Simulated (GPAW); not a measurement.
Crystal: Pt.

```
Pt
1.0
     2.76067    0.00000    0.00000
    -1.38033    2.39081    0.00000
     0.00000    0.00000    4.79213
Pt
2
Direct
  0.33333 0.66667 0.25000
  0.66667 0.33333 0.75000
```

This isn't the form of Pt at room conditions, which is fcc.

```yaml
Program: GPAW 26.7.0
Task: relaxation of cell and atoms
Functional: PBEsol
Potentials_or_basis: PAW data sets generated in the run's folder for this functional
Cutoff: 600 eV
Basis: pw
k_mesh: 8 × 8 × 4
Occupations: fermi-dirac, width 0.05 eV
Spin: no spin polarisation
```

At the start: pressure -10.6 GPa; volume 15.81 Å³/atom.

How do energy, volume and symmetry change on relaxing?

Over 5 steps the energy falls by 26.6 meV/atom and the volume is 15.12 Å³/atom (-4.4 %); space group P6_3/mmc (No. 194, to 0.05 Å).

The path:
```csv
step,energy change (eV),largest force (eV/Å),pressure (GPa),volume (Å³)
1,0.0000,0.0000,-10.55,31.63
2,-0.0362,0.0000,-5.40,30.93
3,-0.0499,0.0000,0.72,30.21
4,-0.0509,0.0000,0.45,30.23
5,-0.0533,0.0000,0.03,30.25
```

Final structure:
```
CELL_PARAMETERS angstrom
2.74090 0.00000 0.00000
-1.37045 2.37369 0.00000
0.00000 0.00000 4.64881
ATOMIC_POSITIONS crystal
Pt 0.33333 0.66667 0.25000
Pt 0.66667 0.33333 0.75000
```

Caveat: the real-space grid changes only in steps as the cell moves.

Run time: the PBEsol cell relaxation behind this (2 atoms in its input) took 84 s (wall time) on one thread of Arm Neoverse V1. The host was shared, so the time is rough.
